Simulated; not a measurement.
## Response of Hg to small distortions

```
Hg
1.0
    -2.06969    2.06969    1.80226
     2.06969   -2.06969    1.80226
     2.06969    2.06969   -1.80226
Hg
1
Cartesian
  0.0000 0.0000 0.0000
```

Structure from Materials Project entry mp-569289 (possibly hypothetical), not relaxed further.

Spin–orbit coupling is left out, though it moves levels of the heavy atoms by tenths of an eV or more.

All numbers below come from DFT, r2SCAN, all-electron LAPW, scalar-relativistic.

The runs use a Γ-centred 13×13×13 k mesh, Fermi–Dirac smearing of 0.08 eV, basis error target 0.5 meV/atom, no spin polarisation.

The unchanged cell is at -1.43 GPa, so energy changes include a term −P ΔV where the volume moves.

In a metal, stresses and small energies carry noise from the k mesh.

x, y and z are the Cartesian axes of the cell as listed; fractional coordinates follow a strain, and an engineering shear is twice the off-diagonal strain component.

With z strained by +2 % at fixed volume: energy change -1 meV/atom; stress change (xx, yy, zz, yz, xz, xy) 0.03, 0.03, -0.07, 0.00, 0.00, 0.00 GPa, compression positive.

With this change (x and y strained by +1.5 %, z held), what becomes of the energy and stress?

Energy change +10 meV/atom; stress change (xx, yy, zz, yz, xz, xy) -0.18, -0.18, -0.12, 0.00, 0.00, 0.00 GPa, compression positive.

Timing: 3 timed runs behind this took 14 to 24 s of wall time each, on one thread of Arm Neoverse V2 (where recorded). Launch command of the longest: `dft run input.yaml --threads 1 --pin off --max-ram 2048MiB --backend cpu --events-out ev --progress --plain --runs-dir out`. Some hosts were shared with other jobs. The program was a development build.
